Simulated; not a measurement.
NaTaGeO5, a database entry at a rescaled volume

```xyz
16
Lattice="3.4127 4.4466 0.0000 3.4127 -4.4466 0.0000 3.0996 0.0000 -6.7174" Properties=species:S:1:pos:R:3 pbc="T T T"
Na    4.1876   -1.5919   -1.6793
Na    5.7374    1.5919   -5.0380
O     4.1876   -3.8952   -1.6793
O     5.7374    3.8952   -5.0380
Ge    5.7374   -1.6159   -5.0380
Ge    4.1876    1.6159   -1.6793
O     6.5576   -0.4447   -3.9901
O     4.9173   -0.4447   -6.0859
O     3.3675    0.4447   -2.7273
O     5.0078    0.4447   -0.6314
Ta    0.0000    0.0000    0.0000
Ta    1.5498    0.0000   -3.3587
O     6.8130   -2.6680   -5.9785
O     4.6619   -2.6680   -4.0976
O     3.1121    2.6680   -0.7389
O     5.2632    2.6680   -2.6198
```

Method: PBE, no spin polarisation; PAW, plane waves to 420 eV, 5×5×4 Γ-centred mesh, fermi-dirac occupations (width 0.1 eV), atoms fixed.

(1) What is the formation energy?

(2) Which orbitals make up the band edges?

(3) Metal or insulator? Give the gap.

(4) Describe some of the short contacts.

Origin: a database entry at a rescaled volume. Caveats: an odd or shifted mesh can miss the band edges, so this level's true gap may be smaller; atoms or cell far from equilibrium.

Answers

(1) -2.25 eV an atom against the elements' usual phases (free molecules for gases, crystals otherwise, with no correction for O₂ or N₂), so it is bound against them; other compounds may still compete. Relaxing would lower it.

(2) Within 0.7 eV of the edges, the states project mainly on O p (97 %) below the gap and on Ta d (55 %), Ge s (17 %) and O p (14 %) above it.

(3) The gap on the k mesh is 3.33 eV; the mesh may miss the band edges, so the true gap of this level can be smaller.

(4) Ge–O at 1.77 Å: least valence density 1.02 e/Å³ and ELF 0.46 there. O–Ta at 1.93 Å: least valence density 0.99 e/Å³ and ELF 0.25 there. Na–O at 2.30 Å: least valence density 0.15 e/Å³ and ELF 0.03 there, a closed-shell (ionic or weak) contact. Both are smooth PAW fields, read partly inside the augmentation spheres.

The run behind this (16 atoms in its input) took 38 s on one thread (processor not recorded). Launch command: `dft run input.yaml --threads 1 --pin off --max-ram 2560MiB --backend cpu --events-out ev --progress --plain --runs-dir out`. The program was a development build.
